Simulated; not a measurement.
**LaNiO3 (R-3c): how the settings move a single-point run**

Aim: see which settings change the result for LaNiO3 (R-3c), by how much, and at what cost.

Computed with an electronic-structure code (reference: DFT PBE, scalar-relativistic, plane waves, PAW, unless a step's input says otherwise).

1 further run of the same task is left out (it didn't finish).

### 1 Starting point

It takes space group R-3c (No. 167, trigonal). The conventional cell has a = 5.504 Å, b = 5.504 Å, c = 13.109 Å, α = 90.00°, β = 90.00°, γ = 120.00°. Around La (site symmetry 32) lie 9 O at 2.44 to 2.72 Å. Around Ni (site symmetry -3) lie 6 O at 1.95 Å. O (site symmetry 2) has 2 Ni at 1.95 Å and 3 La at 2.44 to 2.72 Å as nearest neighbours.

As a file:

```xyz
10
Lattice="2.7520 1.5889 4.3696 -2.7520 1.5889 4.3696 0.0000 -3.1778 4.3696" Properties=species:S:1:pos:R:3 pbc="T T T"
La    0.0000    0.0000    3.2772
La    0.0000    0.0000    9.8315
Ni    0.0000    0.0000    0.0000
Ni    0.0000    0.0000    6.5543
O     0.3142    1.5889    7.6467
O    -1.5331   -0.5223    7.6467
O     1.2189   -1.0666    7.6467
O    -0.3142   -1.5889    5.4620
O     1.5331    0.5223    5.4620
O    -1.2189    1.0666    5.4620
```

### 2 The reference run

input.yaml reads:

```yaml
crystal:
  lattice:
    - [2.7520293623, 1.5888848932, 4.3695602813]
    - [-2.7520293623, 1.5888848932, 4.3695602813]
    - [0.0, -3.1777697863, 4.3695602813]
  atoms:
    - { symbol: La, position: [0.25, 0.25, 0.25] }
    - { symbol: La, position: [0.75, 0.75, 0.75] }
    - { symbol: Ni, position: [0.0, 0.0, 0.0], spin: 0.4 }
    - { symbol: Ni, position: [0.5, 0.5, 0.5], spin: 0.4 }
    - { symbol: O, position: [0.8070862042, 0.6929137958, 0.25] }
    - { symbol: O, position: [0.25, 0.8070862042, 0.6929137958] }
    - { symbol: O, position: [0.6929137958, 0.25, 0.8070862042] }
    - { symbol: O, position: [0.1929137958, 0.3070862042, 0.75] }
    - { symbol: O, position: [0.75, 0.1929137958, 0.3070862042] }
    - { symbol: O, position: [0.3070862042, 0.75, 0.1929137958] }
basis:
  ecutwfc: 420
  ecutrho_ratio: 4
kpoints:
  mp_grid: { grid: [6, 6, 6] }
  band_path:
    path:
      - [[0.0, 0.0, 0.0], [0.5, 0.5, 0.5], [0.74518418, 0.25481582, 0.5]]
      - [[0.5, -0.25481582, 0.25481582], [0.5, 0.0, 0.0], [0.0, 0.0, 0.0], [0.37740791, -0.37740791, 0.0]]
      - [[0.62259209, 0.0, 0.37740791], [0.5, 0.0, 0.5], [0.0, 0.0, 0.0]]
    npoints: 10
hamiltonian:
  xc: pbe
scf:
  occupations: { method: gaussian, width: 0.05 }
  lower_state_search: "off"
  n_extra_bands: 36
output:
  forces: true
  stress: true
  eigenvalues: true
  populations: true
  hubbard: { sites: [{ species: La, l: f }] }
  dos: { projected: true, de: 0.02, nscf_kmesh: { grid: [9, 9, 9] } }
  bader: false
  write_density: true
  write_potential: true
  elf: true
  volumetric_format: npy
magnetization:
  spin_polarized: true
checkpoint:
  read: start.run
  write: ck
  compress: false
  write_wavefunctions: false
  write_every: 100000
```

The run is started by

```sh
dft run input.yaml --threads 4 --pin off --max-ram 8192MiB --backend cpu --events-out ev --progress --plain --runs-dir out
```

Excerpt of the output:

```text
[...]
Basis set: ecut = 420 eV, 2217 PW (Γ), exchange–correlation on 80×80×80 points (8 copies of the dense FFT grid, shifted against one another)
[...]
Magnetic group: BNS 167.103 (UNI 1333), of the structure as read, at distance tolerance 4.9e-5 Å
k-points: 32 of 216
[...]
SCF iter   1: F=—  HF=-27590.890402 eV  |F-HF|=—  |Δ(HF+E_count)|=         —  Δρ=9.57e-7 (↑6.60e-7 ↓9.57e-7)  dr2=2.56e-9  dr2_m=3.97e-11  M=0.877 μB ∫|m|=0.904 μB  β_m=0.30  ethr=5.55e-8  ⟨swp⟩=3.1  Hψ=34335  notcnv=0
[...]
preconditioner: auto → Kerker (q_TF=auto, 2.640 Å⁻¹)  [metal: Δε(μ)=0.033 eV  Ē_g=13.908 eV  σ=0.050 eV  W_gap=0.35  n_scr=26 (ndim 8)  ℏωp=29.8 eV  f_vac=0.000  D(μ)=1.86/eV (n_scr^D=14)]
[...]
SCF iter   2: F=-27590.890402 eV  HF=-27590.890402 eV  |F-HF|=2.18e-9  |Δ(HF+E_count)|=   2.40e-8  Δρ=9.38e-7 (↑7.11e-7 ↓9.38e-7)  dr2=2.23e-9  dr2_m=1.99e-11  M=0.877 μB ∫|m|=0.904 μB  ethr=2.72e-12  ⟨swp⟩=10.7  Hψ=29564  notcnv=0
[...]
SCF converged after 2 iterations
Magnetization: 0.8768 μB (47.4384 up, 46.5616 down)
[...]
Free energy (F): -27590.890402 eV
[...]
E sigma→0 (E₀):  -27590.889239 eV
[...]
Fermi energy:    12.900552 eV
[...]
  P = ⅓ Tr σ = 0.0010 GPa (0.010 kbar)
[...]
```

It took 40 s on 4 threads of Arm Neoverse V2, shared host; peak memory 1.2 GiB.

### 3 The same system, input altered

input.yaml reads:

```yaml
crystal:
  lattice:
    - [2.752029362322, 1.588884893171, 4.369560281294]
    - [-2.752029362322, 1.588884893171, 4.369560281294]
    - [0.0, -3.177769786292, 4.369560281312]
  atoms:
    - { symbol: La, position: [0.25, 0.25, 0.25] }
    - { symbol: La, position: [0.75, 0.75, 0.75] }
    - { symbol: Ni, position: [0.0, 0.0, 0.0], spin: 3.0 }
    - { symbol: Ni, position: [0.5, 0.5, 0.5], spin: 3.0 }
    - { symbol: O, position: [0.8070862042, 0.6929137958, 0.25] }
    - { symbol: O, position: [0.25, 0.8070862042, 0.6929137958] }
    - { symbol: O, position: [0.6929137958, 0.25, 0.8070862042] }
    - { symbol: O, position: [0.1929137958, 0.3070862042, 0.75] }
    - { symbol: O, position: [0.75, 0.1929137958, 0.3070862042] }
    - { symbol: O, position: [0.3070862042, 0.75, 0.1929137958] }
basis:
  ecutwfc: 420
  ecutrho_ratio: 4
kpoints:
  mp_grid: { grid: [6, 6, 6] }
hamiltonian:
  xc: pbe
scf:
  occupations: { method: tetrahedron }
  algorithm: direct_min
  mixing: { preconditioner: kerker_dos }
output:
  forces: true
  stress: true
magnetization:
  spin_polarized: true
```

The run is started by

```sh
dft run input.yaml --threads 4 --pin off --max-ram 8192MiB --backend cpu --events-out ev --progress --plain --runs-dir out
```

Log:

```text
Error: inconsistent input (scf.algorithm, scf.occupations.method): direct minimisation with tetrahedron occupations — the free energy that is minimised is that of smeared or fixed occupations, and a tetrahedron fill has neither; use a smearing scheme or fixed occupations, or the default algorithm without scf.convergence.dm_fallback
```

Run time: 0.02 s. Hardware: 4 threads of Arm Neoverse V2, shared host; peak memory 0.031 GiB.

### 4 What went wrong

The program refused the input before any cycle. It says: «inconsistent input (scf.algorithm, scf.occupations.method): direct minimisation with tetrahedron occupations — the free energy that is minimised is that of smeared or fixed occupations, and a tetrahedron fill has neither ...»

The suspect setting: scf.occupations.method is tetrahedron; scf.algorithm is direct_min. The combination asked for isn't defined or isn't served.

Remedy: delete scf.algorithm (the default then holds) and set scf.occupations.method to gaussian.

### 5 Changed: dispersion d3bj, lower_state_search left out

input.yaml reads:

```yaml
crystal:
  lattice:
    - [2.752029362322, 1.588884893171, 4.369560281294]
    - [-2.752029362322, 1.588884893171, 4.369560281294]
    - [0.0, -3.177769786292, 4.369560281312]
  atoms:
    - { symbol: La, position: [0.25, 0.25, 0.25] }
    - { symbol: La, position: [0.75, 0.75, 0.75] }
    - { symbol: Ni, position: [0.0, 0.0, 0.0], spin: 3.0 }
    - { symbol: Ni, position: [0.5, 0.5, 0.5], spin: 3.0 }
    - { symbol: O, position: [0.8070862042, 0.6929137958, 0.25] }
    - { symbol: O, position: [0.25, 0.8070862042, 0.6929137958] }
    - { symbol: O, position: [0.6929137958, 0.25, 0.8070862042] }
    - { symbol: O, position: [0.1929137958, 0.3070862042, 0.75] }
    - { symbol: O, position: [0.75, 0.1929137958, 0.3070862042] }
    - { symbol: O, position: [0.3070862042, 0.75, 0.1929137958] }
basis:
  ecutwfc: 420
  ecutrho_ratio: 4
kpoints:
  mp_grid: { grid: [6, 6, 6] }
hamiltonian:
  xc: pbe
  dispersion: d3bj
scf:
  occupations: { method: gaussian, width: 0.05 }
output:
  forces: true
  stress: true
magnetization:
  spin_polarized: true
```

The run is started by

```sh
dft run input.yaml --threads 4 --pin off --max-ram 8192MiB --backend cpu --events-out ev --progress --plain --runs-dir out
```

Log, shortened:

```text
Warning: where an SCF of this run starts from atoms to list the orders of its open shells, Ni (sites 2, 3, from 0) starts with 2.00 μB on its 3d shell, in the place of the 3.00 μB that the deck gives it: its open shells can hold no more by Hund's first rule. To start from spheres of the [...]
Warning: RAYON_NUM_THREADS=4 ignored (pool sized by the plan → 4); use --threads N
[...]
Pseudopotentials: kind: paw
Pseudopotential: La, paw, valence charge 11, recommended cutoff 420 eV (normal), La.paw
Pseudopotential: Ni, paw, valence charge 18, recommended cutoff 420 eV (normal), Ni.paw
Pseudopotential: O, paw, valence charge 6, recommended cutoff 420 eV (normal), O.paw
Functional definition: PBE
[...]
Crystal: 10 atoms, lattice volume = 114.640 Å³
Basis set: ecut = 420 eV, 2217 PW (Γ), exchange–correlation on 80×80×80 points (8 copies of the dense FFT grid, shifted against one another)
Bands: 60, of which v1, the nominal top of the filled ones, is band 47 counted from 1 (46 counted from 0)
Symmetry: 12 space group operations
[...]
SCF converged after 13 iterations
Magnetization: 0.8767 μB (47.4384 up, 46.5616 down)
Absolute magnetization: 0.9033 μB (∫|ρ↑−ρ↓|, with the PAW one-centre terms)
Spin contamination: 0.0170 ħ² per cell (⟨S²⟩ above its minimum at these occupations)
[...]
Free energy (F): -27593.484805 eV
[...]
E sigma→0 (E₀):  -27593.483642 eV
Entropy (-TS):   -0.002326 eV (-0.233 meV/atom)
Fermi energy:    12.900536 eV
[...]
--- Forces (eV/Å), atoms counted from 1 ---
  atom   1  La     0.00000000     0.00000000     0.00000000
  atom   2  La    -0.00000000    -0.00000000     0.00000000
  atom   3  Ni     0.00000000     0.00000000     0.00000000
  atom   4  Ni     0.00000000     0.00000000     0.00000000
  atom   5  O      0.00317352    -0.00000000     0.00000000
  atom   6  O     -0.00158676     0.00274835    -0.00000000
  atom   7  O     -0.00158676    -0.00274835     0.00000000
  atom   8  O     -0.00317352     0.00000000     0.00000000
[...]
--- Stress (GPa, compression-positive) ---
       -3.645018       0.000000      -0.000000
        0.000000      -3.645018      -0.000000
       -0.000000      -0.000000      -3.656639
  P = ⅓ Tr σ = -3.6489 GPa (-36.489 kbar)
```

Run time: 12 s. Hardware: 4 threads of Arm Neoverse V2, shared host; peak memory 0.74 GiB.

The energy moves by -259.4 meV/atom, nearly all of it the dispersion term itself (-259.4 meV/atom); that offset belongs to the model and is no gain or loss of stability; the pressure goes from 0.0 to -3.6 GPa.

### 6 Changing settings: xc_grid 1, lower_state_search left out

input.yaml reads:

```yaml
crystal:
  lattice:
    - [2.752029362322, 1.588884893171, 4.369560281294]
    - [-2.752029362322, 1.588884893171, 4.369560281294]
    - [0.0, -3.177769786292, 4.369560281312]
  atoms:
    - { symbol: La, position: [0.25, 0.25, 0.25] }
    - { symbol: La, position: [0.75, 0.75, 0.75] }
    - { symbol: Ni, position: [0.0, 0.0, 0.0], spin: 3.0 }
    - { symbol: Ni, position: [0.5, 0.5, 0.5], spin: 3.0 }
    - { symbol: O, position: [0.8070862042, 0.6929137958, 0.25] }
    - { symbol: O, position: [0.25, 0.8070862042, 0.6929137958] }
    - { symbol: O, position: [0.6929137958, 0.25, 0.8070862042] }
    - { symbol: O, position: [0.1929137958, 0.3070862042, 0.75] }
    - { symbol: O, position: [0.75, 0.1929137958, 0.3070862042] }
    - { symbol: O, position: [0.3070862042, 0.75, 0.1929137958] }
basis:
  ecutwfc: 420
  ecutrho_ratio: 4
  xc_grid: 1
kpoints:
  mp_grid: { grid: [6, 6, 6] }
hamiltonian:
  xc: pbe
scf:
  occupations: { method: gaussian, width: 0.05 }
output:
  forces: true
  stress: true
  write_density: true
  write_potential: true
  elf: true
  volumetric_format: npy
magnetization:
  spin_polarized: true
```

The run is started by

```sh
dft run input.yaml --threads 4 --pin off --max-ram 8192MiB --backend cpu --events-out ev --progress --plain --runs-dir out
```

Log, shortened:

```text
Warning: where an SCF of this run starts from atoms to list the orders of its open shells, Ni (sites 2, 3, from 0) starts with 2.00 μB on its 3d shell, in the place of the 3.00 μB that the deck gives it: its open shells can hold no more by Hund's first rule. To start from spheres of the [...]
Warning: RAYON_NUM_THREADS=4 ignored (pool sized by the plan → 4); use --threads N
[...]
[... 5 set-up lines as earlier in the session ...]
[...]
Crystal: 10 atoms, lattice volume = 114.640 Å³
Basis set: ecut = 420 eV, 2217 PW (Γ)
Bands: 60, of which v1, the nominal top of the filled ones, is band 47 counted from 1 (46 counted from 0)
[... 1 set-up line as earlier in the session ...]
Space group: R-3c (ITA 167), of the structure as read, at distance tolerance 4.9e-5 Å
[...]
SCF converged after 13 iterations
Magnetization: 0.8768 μB (47.4384 up, 46.5616 down)
Absolute magnetization: 0.9033 μB (∫|ρ↑−ρ↓|, with the PAW one-centre terms)
Spin contamination: 0.0170 ħ² per cell (⟨S²⟩ above its minimum at these occupations)
[...]
Free energy (F): -27590.890380 eV
[...]
E sigma→0 (E₀):  -27590.889217 eV
Entropy (-TS):   -0.002326 eV (-0.233 meV/atom)
Fermi energy:    12.900535 eV
[...]
--- Forces (eV/Å), atoms counted from 1 ---
  atom   1  La     0.00000000     0.00000000     0.00000000
  atom   2  La    -0.00000000     0.00000000     0.00000000
  atom   3  Ni     0.00000000     0.00000000     0.00000000
  atom   4  Ni     0.00000000     0.00000000     0.00000000
  atom   5  O      0.00009306    -0.00000000    -0.00000000
  atom   6  O     -0.00004653     0.00008060    -0.00000000
  atom   7  O     -0.00004653    -0.00008060     0.00000000
  atom   8  O     -0.00009306     0.00000000     0.00000000
[...]
--- Stress (GPa, compression-positive) ---
        0.002489       0.000000      -0.000000
        0.000000       0.002489      -0.000000
       -0.000000      -0.000000      -0.000179
  P = ⅓ Tr σ = 0.0016 GPa (0.016 kbar)
--- Band table (eV; the first three rows and the last of 64) ---
[...]
```

Run time: 15 s. Hardware: 4 threads of Arm Neoverse V2, shared host; peak memory 0.73 GiB.

Changing the numerical grids and search for lower states hardly moves the energy: 0.0 meV/atom.

(Part 1 of 2 ends here.)
